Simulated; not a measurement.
The system is NbRu.

```
Ru Nb
1.0
     3.00000    0.00000    0.00000
     0.00000    3.00000    0.00000
     0.00000    0.00000    3.38000
Ru Nb
1 1
Cartesian
  1.5000 1.5000 1.6900
  0.0000 0.0000 0.0000
```

```yaml
Program: an electronic-structure code
Task: relaxation of cell and atoms
Functional: LDA
Potentials_or_basis: built-in PAW
Cutoff: "420 eV (not typed: the program's choice for these potentials)"
k_mesh: 7 × 7 × 6
Occupations: fermi-dirac, width 0.05 eV
Spin: spin-orbit coupling, no magnetisation
```

At the start: volume 15.21 Å³/atom.

Where does the relaxation end?

It ends after 4 steps and the volume is 15.19 Å³/atom (-0.1 %); space group P4/mmm (No. 123, to 0.05 Å).

Step by step:
| step | energy change (eV) | largest force (eV/Å) | volume (Å³) |
| --- | --- | --- | --- |
| 1 | 0.0000 | 0.0000 | 30.42 |
| 2 | -0.0117 | 0.0000 | 30.38 |
| 3 | -0.0117 | 0.0000 | 30.38 |
| 4 | -0.0117 | 0.0000 | 30.38 |

Final structure:
```
CELL_PARAMETERS angstrom
3.02903 0.00000 0.00000
0.00000 3.02903 0.00000
0.00000 0.00000 3.31101
ATOMIC_POSITIONS crystal
Ru 0.50000 0.50000 0.50000
Nb 0.00000 0.00000 0.00000
```

Caveat: the plane-wave basis is chosen anew once the cell has moved, so the energies of steps on either side of that aren't comparable; the PAW data sets come from PBE, with cores solved anew for the run's functional, which leaves a small shift of forces and pressure.

The LDA cell relaxation with spin-orbit coupling behind this (2 atoms in its input) took 21 s of wall time on 2 threads of Arm Neoverse V2, with a peak memory of 0.46 GiB. Command: `dft run input.yaml --threads 2 --pin off --max-ram 5632MiB --backend cpu --events-out ev --progress --plain --runs-dir out`. The host was shared with other jobs. The program was a development build.
